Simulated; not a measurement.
SiO$_{2}$: enthalpy against pressure

SiO$_{2}$, R32, a = 7.924 Å, c = 7.819 Å. This isn't the usual stable structure of the compound. The program: LDA, PAW, 420 eV, Γ-centred 6×6×6 mesh on 9 atoms, Gaussian smearing 0.02 eV; no spin polarisation. Cell and atoms are relaxed at each pressure, and no other structure is tried, so the rows at high pressure may lie past a change of phase. y is the enthalpy over the state at zero pressure; there V0 = 15.749 Å³/atom. The pressures are the targets, met within 0.03 GPa.

```
P (GPa) y (eV/atom)
   -2.0            ?
    0.0       0.0000
    2.0       0.1930
    5.0       0.4694
   10.0       0.8990
   20.0       1.6660
```

Problem. Fit y = c1 P + c2 P² + c3 P³ to the other rows, say what c1 and c2 mean, and predict the missing value.

Solution. Least squares on the rows shown. y = 0.098321 P − 0.00093327 P² + 9.1104×10⁻⁶ P³. Since dH/dP = V, c1 is V0: 0.098321 eV/GPa × 160.2 = 15.751 Å³ against 15.749; c2 = −V0/(2B0) gives B0 = 53 GPa, where a Birch–Murnaghan fit to the volumes of the same runs (not shown) gives 54 GPa. At P = -2.0 the fit asked for gives -0.2004 eV/atom. The run gave -0.2003 eV/atom, so the fit is 0.0001 eV/atom too low, a small miss on the scale of the series.

Timing: 12 of the runs behind this (inputs of 9 atoms) took 13 to 56 s of wall time each (median 33 s), on 2 threads of Intel Xeon Platinum 8488C (Sapphire Rapids) or virtual AMD Turin (Zen 5). For example: LDA cell relaxation, 56 s. The hosts were shared with other jobs. The program was a development build.
